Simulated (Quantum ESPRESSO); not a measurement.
Crystal: AlGaP2.

```
Ga P Al
1.0
     3.86549    0.00000    0.00000
     0.00000    3.86549    0.00000
     0.00000    0.00000    5.45561
Ga P Al
1 2 1
Direct
  0.00000 0.00000 0.00000
  0.50000 0.00000 0.74961
  0.00000 0.50000 0.25039
  0.50000 0.50000 0.50000
```

The cell comes from a database or a generator and needn't be the stable form of this composition.

```yaml
Program: Quantum ESPRESSO 7.5
Task: single point
Functional: PBE
Potentials_or_basis: SSSP 1.3 efficiency PBE
Cutoff: 952 eV
Density_cutoff: 7619 eV
k_mesh: 7 × 7 × 5
Occupations: fermi-dirac, width 0.05 eV
Spin: no spin polarisation
```

On this cell: pressure 2.0 GPa; largest force 0.053 eV/Å; band gap on the k mesh 1.63 eV, indirect (least direct gap 1.69 eV).

The same run follows on a disturbed copy (atoms moved at random, drawn with an rms of 0.05 Å):

```xyz
4
Lattice="3.8655 0.0000 0.0000 0.0000 3.8655 0.0000 0.0000 0.0000 5.4556" Properties=species:S:1:pos:R:3 pbc="T T T"
Ga    0.0275    0.0308    0.0386
P     1.9276   -0.0477    4.0903
P    -0.0172    1.9631    1.3761
Al    1.9521    1.9573    2.7215
```

Question: What changes?

Answer: The energy moves by +12.7 meV/atom; pressure 2.2 GPa; largest force 0.879 eV/Å; band gap on the k mesh 1.46 eV, indirect (least direct gap 1.57 eV).

Forces in eV/Å, atoms in the order of the input:
```
Ga  -0.283 -0.084 -0.451
P    0.270  0.818  0.174
P    0.411 -0.055  0.065
Al  -0.398 -0.679  0.212
```

Stress tensor (GPa, compression positive):
```
 1.82 -0.04 -1.10
-0.04  2.49  1.15
-1.10  1.15  2.24
```

Caveats: an odd mesh through Γ misses points on the zone boundary, where band edges often lie.

Of two timed runs behind this (PBE single point; inputs of 4 atoms), the shorter took 3 min of wall time and the longer 7.3 min, on one thread of Arm Neoverse V1. Launch command of the longer: `OMP_NUM_THREADS=1 pw.x -in pw.in > pw.out`. The hosts were shared, so the times are rough.
